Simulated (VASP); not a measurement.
# SrTe (Pm-3m) in VASP: reference runs, part 2 of 2

VASP 6.6.1. The steps go on from the part before.

## (5) Equation of state, PBE, 32.79 Å³/atom (volume scaled by 0.96)

Input file INCAR:

```
  PREC = Accurate
  ENCUT = 520
  EDIFF = 1E-7
  ISMEAR = -1
  SIGMA = 0.05
  LREAL = False
  LASPH = True
  NELM = 60
  ALGO = Normal
  ISIF = 2
  LWAVE = False
  LCHARG = False
  GGA = PE
  NBANDS = 15
```

Input file KPOINTS:

```
regular mesh
0
Gamma
  7 7 7
```

Input file POSCAR:

```
SrTe
1.0
    4.0326671192      0.0000000000      0.0000000000
    0.0000000000      4.0326671192      0.0000000000
    0.0000000000      0.0000000000      4.0326671192
Te Sr
1 1
Direct
    0.5000000000      0.5000000000      0.5000000000
    0.0000000000      0.0000000000      0.0000000000
```

Started as:

```sh
$ cat potpaw_PBE.64/Te/POTCAR potpaw_PBE.64/Sr_sv/POTCAR > POTCAR
$ mpirun -np 1 vasp_std > vasp.out
```

It took 16 s on 1 thread of Intel Xeon Platinum 8488C (Sapphire Rapids), shared host; peak memory 0.17 GiB.

It converged, with:

```yaml
Free_energy: -7.7714 eV
Pressure: 1.6 GPa
Band_gap_on_the_k_mesh: 0.82 eV, direct
```

Caveat: spin-orbit coupling is left out, which moves the levels of the heavy elements; an odd mesh through Γ misses points on the zone boundary, where band edges often lie.

## (6) Equation of state, PBE, 33.47 Å³/atom (volume scaled by 0.98)

Input file INCAR:

```
PREC = Accurate
ENCUT = 520
EDIFF = 1E-7
ISMEAR = -1
SIGMA = 0.05
LREAL = False
LASPH = True
NELM = 80
ALGO = Normal
ISIF = 2
LWAVE = False
LCHARG = False
GGA = PE
NBANDS = 15
```

Input file KPOINTS:

```
Automatic mesh
0
Gamma
  7 7 7
```

Input file POSCAR:

```
SrTe
1.0
    4.0604794955      0.0000000000      0.0000000000
    0.0000000000      4.0604794955      0.0000000000
    0.0000000000      0.0000000000      4.0604794955
Te Sr
1 1
Direct
    0.5000000000      0.5000000000      0.5000000000
    0.0000000000      0.0000000000      0.0000000000
```

Potentials or basis: VASP PAW PBE potentials, release 64 (Te, Sr_sv).

Started as:

```sh
$ cat potpaw_PBE.64/Te/POTCAR potpaw_PBE.64/Sr_sv/POTCAR > POTCAR
$ mpirun -np 1 vasp_std > vasp.out
```

It took 20 s on 1 thread of Intel Xeon Platinum 8488C (Sapphire Rapids), shared host; peak memory 0.17 GiB.

The run converged. Its results:

```
Free energy            : -7.7818 eV
Pressure               : 0.8 GPa
Band gap on the k mesh : 0.84 eV, direct
```

Caveat: spin-orbit coupling is left out, which moves the levels of the heavy elements; an odd mesh through Γ misses points on the zone boundary, where band edges often lie.

## (7) Equation of state, PBE, 34.84 Å³/atom (volume scaled by 1.02)

Input file INCAR:

```
SYSTEM = SrTe
PREC = Accurate
ENCUT = 520
EDIFF = 1E-7
ISMEAR = -1
SIGMA = 0.05
LREAL = .FALSE.
LASPH = .TRUE.
NELM = 80
ALGO = Normal
ISIF = 2
LWAVE = .FALSE.
LCHARG = .FALSE.
GGA = PE
NBANDS = 15
```

Input file KPOINTS:

```
regular mesh
0
G
  7 7 7
  0 0 0
```

Input file POSCAR:

```
SrTe
1.0
    4.1149890804      0.0000000000      0.0000000000
    0.0000000000      4.1149890804      0.0000000000
    0.0000000000      0.0000000000      4.1149890804
Te Sr
1 1
Direct
    0.5000000000      0.5000000000      0.5000000000
    0.0000000000      0.0000000000      0.0000000000
```

Started as:

```sh
$ cat potpaw_PBE.64/Te/POTCAR potpaw_PBE.64/Sr_sv/POTCAR > POTCAR
$ mpirun -np 1 vasp_std > vasp.out
```

Run time: 16 s. Hardware: 1 thread of Intel Xeon Platinum 8488C (Sapphire Rapids), shared host; peak memory 0.18 GiB.

Results (log left out):

| Property | Result |
| --- | --- |
| Free energy | -7.7830 eV |
| Pressure | -0.6 GPa |
| Band gap on the k mesh | 0.89 eV, direct |

Caveat: spin-orbit coupling is left out, which moves the levels of the heavy elements; an odd mesh through Γ misses points on the zone boundary, where band edges often lie.

## (8) Equation of state, PBE, 35.52 Å³/atom (volume scaled by 1.04)

Input file INCAR:

```
ALGO = Normal ; EDIFF = 1E-7
ENCUT = 520 ; GGA = PE
ISIF = 2 ; ISMEAR = -1
LASPH = T ; LCHARG = F
LREAL = F ; LWAVE = F
NBANDS = 15 ; NELM = 80
PREC = Accurate ; SIGMA = 0.05
```

Input file KPOINTS:

```
k-points
0
Gamma
  7 7 7
```

Input file POSCAR:

```
SrTe
1.0
    4.1417105374      0.0000000000      0.0000000000
    0.0000000000      4.1417105374      0.0000000000
    0.0000000000      0.0000000000      4.1417105374
Te Sr
1 1
Direct
    0.5000000000      0.5000000000      0.5000000000
    0.0000000000      0.0000000000      0.0000000000
```

Started as:

```sh
$ cat potpaw_PBE.64/Te/POTCAR potpaw_PBE.64/Sr_sv/POTCAR > POTCAR
$ mpirun -np 1 vasp_std > vasp.out
```

Wall time 15 s (1 thread of Intel Xeon Platinum 8488C (Sapphire Rapids), shared host); peak memory 0.18 GiB.

It converged, with:

```yaml
Free_energy: -7.7750 eV
Pressure: -1.2 GPa
Band_gap_on_the_k_mesh: 0.91 eV, direct
```

Caveat: spin-orbit coupling is left out, which moves the levels of the heavy elements; an odd mesh through Γ misses points on the zone boundary, where band edges often lie.

## (9) Equation of state, PBE, 36.21 Å³/atom (volume scaled by 1.06)

Input file INCAR:

```
SYSTEM = SrTe
PREC = Accurate ; ENCUT = 520
EDIFF = 1E-7 ; ISMEAR = -1
SIGMA = 0.05 ; LREAL = .False.
LASPH = .True. ; NELM = 60
ALGO = Normal ; ISIF = 2
LWAVE = .False. ; LCHARG = .False.
GGA = PE ; NBANDS = 15
```

Input file KPOINTS:

```
Automatic mesh
0
Gamma
  7 7 7
  0 0 0
```

Input file POSCAR:

```
SrTe
1.0
    4.1680915706      0.0000000000      0.0000000000
    0.0000000000      4.1680915706      0.0000000000
    0.0000000000      0.0000000000      4.1680915706
Te Sr
1 1
Direct
    0.5000000000      0.5000000000      0.5000000000
    0.0000000000      0.0000000000      0.0000000000
```

Potentials or basis: VASP PAW PBE potentials, release 64 (Te, Sr_sv).

Started as:

```sh
$ cat potpaw_PBE.64/Te/POTCAR potpaw_PBE.64/Sr_sv/POTCAR > POTCAR
$ mpirun -np 1 vasp_std > vasp.out
```

Run time: 16 s. Hardware: 1 thread of Intel Xeon Platinum 8488C (Sapphire Rapids), shared host; peak memory 0.18 GiB.

The run converged. Its results:

```yaml
Free_energy: -7.7621 eV
Pressure: -1.8 GPa
Band_gap_on_the_k_mesh: 0.93 eV, direct
```

Caveat: spin-orbit coupling is left out, which moves the levels of the heavy elements; an odd mesh through Γ misses points on the zone boundary, where band edges often lie.

## (10) Equation of state, PBE

This step only gathers the single runs of the series.

Results:

| Quantity | Value |
| --- | --- |
| Equilibrium volume | 34.21 Å³/atom |
| Bulk modulus | 35 GPa |
| Pressure derivative of the bulk modulus | 4.2 |

Energy against volume, from the lowest point:
| volume (Å³/atom) | energy (meV/atom) |
| --- | --- |
| 32.107 | 16.00 |
| 32.790 | 7.03 |
| 33.474 | 1.82 |
| 34.157 | 0.00 |
| 34.840 | 1.23 |
| 35.523 | 5.21 |
| 36.206 | 11.66 |

Spin-orbit coupling is left out, which matters for the levels of Te.

## (11) The runs side by side

| task | cell | gap on the mesh (eV) | pressure (GPa) |
| --- | --- | --- | --- |
| single point | as given | 0.87 | 0.0 |
| single point | atoms moved at random, drawn with an rms of 0.05 Å | 0.87 | 0.1 |
| equation of state | as given | - | - |

Alike in all rows: level PBE; potentials or basis VASP PAW PBE potentials, release 64 (Te, Sr_sv); no spin polarisation; k mesh 7 × 7 × 7; cutoff (eV) 520; smearing fermi-dirac 0.05 eV.

Caveats: spin-orbit coupling is left out, which moves the levels of the heavy elements (some runs); an odd mesh through Γ misses points on the zone boundary, where band edges often lie (some runs).

Total energies depend on the potentials used, so only differences within one code and one set of settings carry meaning.
